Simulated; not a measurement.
# FeSb (P6_3/mmc): which electronic and magnetic state is lowest, part 2 of 2

Which start takes FeSb (P6_3/mmc) lowest in energy?

DFT PBE, scalar-relativistic, plane waves, PAW. The steps go on from the part before.

### Step 4. Small parallel starting moments

The COD entry's cell or inner coordinates are ideal or old and differ from later refinements, so a difference from it is no clean test against experiment.

input.yaml

```yaml
crystal:
  lattice:
    - [4.0599984408, -1.0e-10, 0.0]
    - [-2.0299992203, 3.5160617891, 0.0]
    - [0.0, 0.0, 5.1299997475]
  atoms:
    - { symbol: Fe, position: [0.0, 0.0, 0.0], spin: 0.5 }
    - { symbol: Fe, position: [0.0, 0.0, 0.5], spin: 0.5 }
    - { symbol: Sb, position: [0.3333333333, 0.6666666667, 0.25] }
    - { symbol: Sb, position: [0.6666666667, 0.3333333333, 0.75] }
basis:
  ecutwfc: 420
  ecutrho_ratio: 4
kpoints:
  mp_grid: { grid: [10, 10, 8] }
hamiltonian:
  xc: pbe
scf:
  occupations: { method: gaussian, width: 0.05 }
output:
  forces: true
  stress: true
  eigenvalues: true
  populations: true
magnetization:
  spin_polarized: true
```

The run is started by

```console
$ dft run input.yaml --threads 4 --pin off --max-ram 9216MiB --backend cpu --events-out ev --progress --plain --runs-dir out
```

Log:

```text
Warning: RAYON_NUM_THREADS=4 ignored (pool sized by the plan → 4); use --threads N
Engine: dft, x86_64-unknown-linux-gnu
Pseudopotentials: kind: paw
Pseudopotential: Fe, paw, valence charge 16, recommended cutoff 420 eV (normal), Fe.paw
Pseudopotential: Sb, paw, valence charge 15, recommended cutoff 420 eV (normal), Sb.paw
Functional definition: PBE
  parameter kappa = 0.804
  parameter beta = 0.06672455060314922
  exchange = pbe_x(kappa = kappa, mu = beta*pi^2/3)
  correlation = pbe_c(beta = beta)
Crystal: 4 atoms, lattice volume = 73.232 Å³
Basis set: ecut = 420 eV, 1421 PW (Γ), exchange–correlation on 60×60×72 points (8 copies of the dense FFT grid, shifted against one another)
Bands: 38, of which v1, the nominal top of the filled ones, is band 31 counted from 1 (30 counted from 0)
Symmetry: 24 space group operations
Space group: P63/mmc (ITA 194), of the structure as read, at distance tolerance 4.2e-5 Å
Magnetic group: BNS 194.263 (UNI 1493), of the structure as read, at distance tolerance 4.2e-5 Å
k-points: 70 of 800
Non-local potential: Fe, projectors of the file, l = 0: 3, l = 1: 2, l = 2: 3, l = 3: 1
Non-local potential: Sb, projectors of the file, l = 0: 2, l = 1: 2, l = 2: 2, l = 3: 2
PAW form: soft (Blöchl's): semilocal exchange-correlation on the pseudo side does not see the compensation charge
PAW one-centre angular grid: Fe, 590 points (default); XC on 64 Gauss nodes
PAW one-centre angular grid: Sb, 590 points (default); XC on 64 Gauss nodes
Initial density: superposition of atomic densities (chi_scale 0.1, normalization cell)
Starting moments: Σ|m| = 1 μB on 2 of 4 sites
Initial wavefunctions: pseudopotential atomic-orbital guess
Functional: x = pbe(κ = 0.804, μ = 0.2195149727645171), c = pbe(β = 0.06672455060314922)
iter 1 solved again at ethr=2.30e-3 eV; its pass at ethr=3.10e-3 eV (dr2=1.42e0 eV) is discarded
SCF iter   1: F=—  HF=-21927.697580 eV  |F-HF|=—  |Δ(HF+E_count)|=         —  Δρ=7.74e-2 (↑7.40e-2 ↓7.74e-2)  dr2=1.43e0  dr2_m=3.60e0  M=2.929 μB ∫|m|=3.255 μB  β_m=0.30  ethr=2.30e-3  ⟨swp⟩=1.0  Hψ=26511  notcnv=0
Mixer restart at iter 1: flushing history
preconditioner: auto → Kerker (q_TF=auto, 2.654 Å⁻¹)  [metal: Δε(μ)=0.010 eV  Ē_g=16.852 eV  σ=0.050 eV  W_gap=0.11  n_scr=22 (ndim 8)  ℏωp=29.4 eV  f_vac=0.000  D(μ)=5.59/eV (n_scr^D=60)]
spin=Collinear: Kerker preconditioning applied to the charge; magnetization (m = ρ↑ − ρ↓) channel mixes plain (no charge-response kernel on spin).
SCF iter   2: F=—  HF=-21928.444473 eV  |F-HF|=—  |Δ(HF+E_count)|=   7.47e-1  Δρ=5.98e-2 (↑5.98e-2 ↓5.14e-2)  dr2=1.40e0  dr2_m=1.91e0  M=2.941 μB ∫|m|=3.318 μB  β_m=0.65  ethr=2.30e-3  ⟨swp⟩=1.8  Hψ=5937  notcnv=0
SCF iter   3: F=—  HF=-21929.965149 eV  |F-HF|=—  |Δ(HF+E_count)|=    1.52e0  Δρ=2.06e-2 (↑2.06e-2 ↓1.32e-2)  dr2=4.06e-1  dr2_m=1.95e-2  M=2.777 μB ∫|m|=3.348 μB  β_m=0.57  ethr=2.25e-3  ⟨swp⟩=3.2  Hψ=11007  notcnv=0  defer=151
SCF iter   4: F=—  HF=-21929.816669 eV  |F-HF|=—  |Δ(HF+E_count)|=   1.48e-1  Δρ=7.22e-3 (↑5.39e-3 ↓7.22e-3)  dr2=2.62e-1  dr2_m=2.56e-3  M=2.785 μB ∫|m|=3.377 μB  β_m=0.66  ethr=6.55e-4  ⟨swp⟩=2.5  Hψ=11414  notcnv=0  defer=236
SCF iter   5: F=—  HF=-21929.765157 eV  |F-HF|=—  |Δ(HF+E_count)|=         —  Δρ=4.59e-3 (↑2.72e-3 ↓4.59e-3)  dr2=2.75e-2  dr2_m=1.45e-3  M=2.795 μB ∫|m|=3.395 μB  β_m=0.66  ethr=4.23e-4  ⟨swp⟩=2.0  Hψ=7153  notcnv=0  defer=236
Mixer restart at iter 5: flushing history
SCF iter   6: F=—  HF=-21929.767787 eV  |F-HF|=—  |Δ(HF+E_count)|=   2.63e-3  Δρ=3.00e-3 (↑3.00e-3 ↓1.26e-3)  dr2=1.20e-2  dr2_m=2.06e-3  M=2.818 μB ∫|m|=3.431 μB  β_m=0.70  ethr=4.43e-5  ⟨swp⟩=2.0  Hψ=11144  notcnv=0  defer=236
SCF iter   7: F=—  HF=-21929.765080 eV  |F-HF|=—  |Δ(HF+E_count)|=   2.71e-3  Δρ=2.63e-3 (↑1.46e-3 ↓2.63e-3)  dr2=8.05e-3  dr2_m=3.31e-4  M=2.824 μB ∫|m|=3.440 μB  β_m=0.70  ethr=1.94e-5  ⟨swp⟩=2.0  Hψ=8661  notcnv=0  defer=236
SCF iter   8: F=—  HF=-21929.767063 eV  |F-HF|=—  |Δ(HF+E_count)|=   1.98e-3  Δρ=1.36e-3 (↑4.02e-4 ↓1.36e-3)  dr2=1.26e-3  dr2_m=4.22e-4  M=2.857 μB ∫|m|=3.481 μB  β_m=0.85  ethr=1.30e-5  ⟨swp⟩=2.0  Hψ=7383  notcnv=0  defer=236
SCF iter   9: F=—  HF=-21929.767078 eV  |F-HF|=—  |Δ(HF+E_count)|=   1.49e-5  Δρ=8.66e-4 (↑8.66e-4 ↓4.13e-4)  dr2=8.06e-4  dr2_m=3.89e-5  M=2.892 μB ∫|m|=3.522 μB  β_m=0.93  ethr=2.04e-6  ⟨swp⟩=2.0  Hψ=10035  notcnv=0  defer=236
SCF iter  10: F=—  HF=-21929.767285 eV  |F-HF|=—  |Δ(HF+E_count)|=   2.07e-4  Δρ=5.25e-4 (↑5.25e-4 ↓3.72e-4)  dr2=4.46e-4  dr2_m=4.22e-6  M=2.888 μB ∫|m|=3.519 μB  β_m=0.85  ethr=1.30e-6  ⟨swp⟩=1.7  Hψ=5684  notcnv=0  defer=236
SCF iter  11: F=—  HF=-21929.767249 eV  |F-HF|=—  |Δ(HF+E_count)|=   3.62e-5  Δρ=9.10e-5 (↑9.10e-5 ↓5.26e-5)  dr2=1.21e-5  dr2_m=3.63e-7  M=2.884 μB ∫|m|=3.514 μB  β_m=0.91  ethr=7.20e-7  ⟨swp⟩=2.0  Hψ=6547  notcnv=0  defer=236
SCF iter  12: F=—  HF=-21929.767248 eV  |F-HF|=—  |Δ(HF+E_count)|=   1.06e-6  Δρ=2.30e-5 (↑6.82e-6 ↓2.30e-5)  dr2=5.65e-7  dr2_m=7.18e-8  M=2.884 μB ∫|m|=3.515 μB  β_m=0.91  ethr=1.96e-8  ⟨swp⟩=2.2  Hψ=7471  notcnv=0  defer=236
SCF iter  13: F=—  HF=-21929.767248 eV  |F-HF|=—  |Δ(HF+E_count)|=   1.49e-7  Δρ=1.70e-5 (↑2.36e-6 ↓1.70e-5)  dr2=1.81e-7  dr2_m=5.50e-8  M=2.883 μB ∫|m|=3.514 μB  β_m=0.96  ethr=9.11e-10  ⟨swp⟩=2.4  Hψ=7805  notcnv=0  defer=236
SCF iter  14: F=—  HF=-21929.767248 eV  |F-HF|=—  |Δ(HF+E_count)|=   3.28e-8  Δρ=4.40e-6 (↑2.38e-6 ↓4.40e-6)  dr2=2.00e-8  dr2_m=5.13e-9  M=2.883 μB ∫|m|=3.514 μB  β_m=0.98  ethr=2.92e-10  ⟨swp⟩=2.0  Hψ=7951  notcnv=0  defer=236
SCF iter  15: F=-21929.767248 eV  HF=-21929.767248 eV  |F-HF|=6.35e-9  |Δ(HF+E_count)|=   6.04e-9  Δρ=2.64e-6 (↑8.71e-7 ↓2.64e-6)  dr2=7.85e-9  dr2_m=6.51e-10  M=2.883 μB ∫|m|=3.514 μB  ethr=3.23e-11  ⟨swp⟩=7.1  Hψ=18988  notcnv=0
SCF 1 converged in 15 iterations: F = -21929.767248 eV  dr2 = 7.85e-9
SCF converged after 15 iterations
Magnetization: 2.8827 μB (32.4413 up, 29.5587 down)
Absolute magnetization: 3.5151 μB (∫|ρ↑−ρ↓|, with the PAW one-centre terms)
Spin contamination: 0.1142 ħ² per cell (⟨S²⟩ above its minimum at these occupations)
Per-site moments (μB) at R_I (Å): [(1.5667398706618325, 1.0580624479218752), (1.5667398706618334, 1.0580624479218752), (-0.06824791866974149, 1.102180795207533), (-0.06824791866974157, 1.102180795207533)]
Free energy (F): -21929.767248 eV
Harris-Foulkes:  -21929.767248 eV  (|F-HF|=6.35e-9)
Internal energy: -21929.760304 eV  (E = F + TS)
E sigma→0 (E₀):  -21929.763776 eV
Entropy (-TS):   -0.006944 eV (-1.736 meV/atom)
Fermi energy:    14.261374 eV
--- Per-component energies (eV) ---
  E_band       = -762.814348
  E_kinetic    = 1120.232583
  E_local      = -7976.567841  (includes V_loc(G=0)·N_el)
  E_nonlocal   = 1168.038918
  E_hartree    = 3510.510481
  E_xc         = -512.641251
  E_vxc        = -496.415320  (∫ρ·V_xc dr)
  E_paw        = -11890.353222  (= ΣΔE_a)
  E_vpaw       = -1599.131704  (= ΣTr[D̂ρ^β])
  E_aug_tail   = 0.001692  (compensation charges beyond the density's cutoff)
  E_ewald      = -7348.981664
  E_smearing   = -0.006944  (= −TS)
  E_closure    = -0.000000  (closes the sum)
  Σ components = -21929.767248   (vs F -21929.767248, Δ=0.00e0)
--- Forces (eV/Å), atoms counted from 1 ---
  atom   1  Fe     0.00000000    -0.00000000     0.00000000
  atom   2  Fe    -0.00000000     0.00000000     0.00000000
  atom   3  Sb     0.00000000     0.00000000     0.00000000
  atom   4  Sb    -0.00000000    -0.00000000    -0.00000000
  max |Σ_I F_I| component: 1.27e-17 eV/Å
--- Stress (GPa, compression-positive) ---
       -3.293128       0.000000      -0.000000
        0.000000      -3.293128       0.000000
       -0.000000       0.000000      -5.954940
  P = ⅓ Tr σ = -4.1804 GPa (-41.804 kbar)
--- Band table (eV; the first three rows and the last of 140) ---
  k-point 0 ↑: bands = ["-73.2399", "-73.2194", "-39.5928", "-39.4068", "-39.2269", "-39.2269", "-39.2075", "-39.2075", "-14.7278", "-14.7278", "-14.7130", "-14.6976", "-14.6756", "-14.6756", "-14.6493", "-14.6493", "-14.6477", "-14.6477", "1.9851", "6.3133", "8.6922", "10.4797", "10.4797", "11.3153", "11.7988", "11.7988", "12.6671", "12.6671", "13.2413", "13.2413", "14.9071", "14.9071", "15.0615", "17.1093", "17.1093", "17.3069", "18.1434", "19.7182"]
  k-point 1 ↑: bands = ["-73.2391", "-73.2202", "-39.5857", "-39.4139", "-39.2262", "-39.2262", "-39.2082", "-39.2082", "-14.7264", "-14.7264", "-14.7124", "-14.6981", "-14.6791", "-14.6791", "-14.6478", "-14.6478", "-14.6471", "-14.6471", "2.0726", "5.8286", "9.2550", "10.5375", "10.5375", "11.3843", "11.8407", "11.8407", "12.5432", "12.5432", "13.1110", "13.1110", "14.9108", "15.1348", "15.1348", "17.0966", "17.0966", "17.5215", "17.6696", "19.8996"]
  k-point 2 ↑: bands = ["-73.2369", "-73.2224", "-39.5657", "-39.4342", "-39.2241", "-39.2241", "-39.2103", "-39.2103", "-14.7223", "-14.7223", "-14.7105", "-14.6996", "-14.6873", "-14.6873", "-14.6458", "-14.6458", "-14.6451", "-14.6451", "2.3340", "4.9553", "10.3254", "10.7078", "10.7078", "11.5721", "11.9622", "11.9622", "12.2020", "12.2020", "12.8778", "12.8778", "14.5917", "15.6293", "15.6293", "16.6877", "17.0436", "17.0436", "18.0808", "20.1427"]
  k-point 69 ↓: bands = ["-71.4641", "-71.4641", "-37.6323", "-37.6323", "-37.5642", "-37.5642", "-37.5638", "-37.5638", "-14.7364", "-14.7364", "-14.7212", "-14.7212", "-14.7027", "-14.7027", "-14.6655", "-14.6655", "-14.6626", "-14.6626", "4.9280", "4.9280", "9.1355", "9.1355", "10.0749", "10.0749", "12.8702", "12.8702", "13.6046", "13.6046", "14.0631", "14.0631", "14.6584", "14.6584", "14.9428", "14.9428", "19.0870", "19.0870", "21.6218", "21.6218"]
--- Löwdin populations: 4 sites ---
  site symbol       q [e]    m [muB]
     0     Fe     15.7350     1.6002
     1     Fe     15.7350     1.6002
     2     Sb     15.0464    -0.1378
     3     Sb     15.0464    -0.1378
  spilling = 0.007052 (of n_electrons = 62.000000)
```

It took 5 s on 4 threads of AMD EPYC 9R45 (Zen 5), shared host; peak memory 0.68 GiB.

This gives: volume 18.308 Å³/atom, pressure -4.18 GPa, a metal on this mesh, moments in the atoms' spheres Fe 1.57; Sb -0.07 μB.

### Step 5. The magnetic starts side by side

Energies have the smearing extrapolated to zero.

| start | from the base state (meV/atom) | gap (eV) | pressure (GPa) | moments in spheres (μB) |
| --- | --- | --- | --- | --- |
| ferromagnetic | 0.0 | metal | -4.18 | Fe 1.57; Sb -0.07 |
| no spin polarisation | 90.6 | metal | -7.78 | none |
| antiferromagnetic in the cell, signs +- | 0.0 | metal | -4.18 | Fe 1.57; Sb -0.07 |
| small parallel starting moments | 0.0 | metal | -4.18 | Fe 1.57; Sb -0.07 |

### Step 6. Outcome

The summary covers parts 1 to 2.

| quantity | value |
| --- | --- |
| lowest magnetic start | ferromagnetic |
| next in this table | 90.6 meV/atom higher |

**Reading.** The lowest state comes from the start «ferromagnetic», matched within 0.3 meV/atom by «antiferromagnetic in the cell, signs +-», «small parallel starting moments»; the next lies 90.6 meV/atom higher and is the one without spin polarisation. The start «antiferromagnetic in the cell, signs +-» ended with parallel moments, so the order typed was lost. A non-hydrostatic stress of up to 1.8 GPa is left, since the cell's shape wasn't relaxed in this state. Only a few orders and starts were tried, so a lower state isn't excluded. Spin–orbit coupling is left out, though the cell holds Sb; it can open a gap where p bands cross.
